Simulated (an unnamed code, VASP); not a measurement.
## H4CN2O in VASP and in the unnamed code

```
H C N O
1.0
     5.57800    0.00000    0.00000
     0.00000    5.57800    0.00000
     0.00000    0.00000    4.68600
H C N O
8 2 4 2
Direct
  0.25470 0.75470 0.28510
  0.75470 0.74530 0.71490
  0.74530 0.24530 0.28510
  0.24530 0.25470 0.71490
  0.14310 0.64310 0.96440
  0.64310 0.85690 0.03560
  0.85690 0.35690 0.96440
  0.35690 0.14310 0.03560
  0.00000 0.50000 0.32825
  0.50000 0.00000 0.67175
  0.14476 0.64476 0.17853
  0.64476 0.85524 0.82147
  0.85524 0.35524 0.17853
  0.35524 0.14476 0.82147
  0.00000 0.50000 0.59627
  0.50000 0.00000 0.40373
```

Alike in both runs: task electric field gradients; functional PBE; k mesh 4 × 4 × 5; occupations fermi-dirac, width 0.02 eV; no spin polarisation.

```csv
,VASP,unnamed code
version,VASP 6.6.1,unnamed code
potentials or method,"VASP PAW PBE potentials, release 64 (H, C, N, O)","plane-wave PAW, scalar-relativistic"
plane-wave cutoff (eV),520,420
valence electrons in the cell,48,48
```

The unnamed code gave:

```
gap on the k mesh at the Fermi level (eV)                      : 5.17
pressure (GPa)                                                 : 5.2
largest component of the traceless stress (GPa)                : 2.32
rms of the force components (eV/Å)                             : 0.373
Vzz of the field gradient on the site that differs most (V/Å²) : 24.8
```

Estimate VASP's values.

gap on the k mesh at the Fermi level (eV): 5.18; pressure (GPa): 5.3; largest component of the traceless stress (GPa): 2.90; rms of the force components (eV/Å): 0.422; Vzz of the field gradient on the site that differs most (V/Å²): 34.8.

Atom by atom the forces differ by 0.098 eV/Å (rms over components).

Caveats: the standard files for N, O and F lose accuracy on very short bonds; an odd mesh through Γ misses points on the zone boundary, where band edges often lie; forces of over 1 eV/Å show positions far from the minimum, so gaps and moduli don't describe the material at rest. Expect the measured gap to be larger: semilocal functionals such as PBE lack the derivative discontinuity.

Time and hardware:

- unnamed code: 23 s of wall time on 1 thread (processor not recorded), started by `dft run input.yaml --threads 1 --pin off --max-ram 2560MiB --backend cpu --events-out ev --progress --plain --runs-dir out`.

Each time is that of a single run on a host shared with other jobs, which can slow it. A run may also have computed things that aren't shown. The unnamed code was a development build.
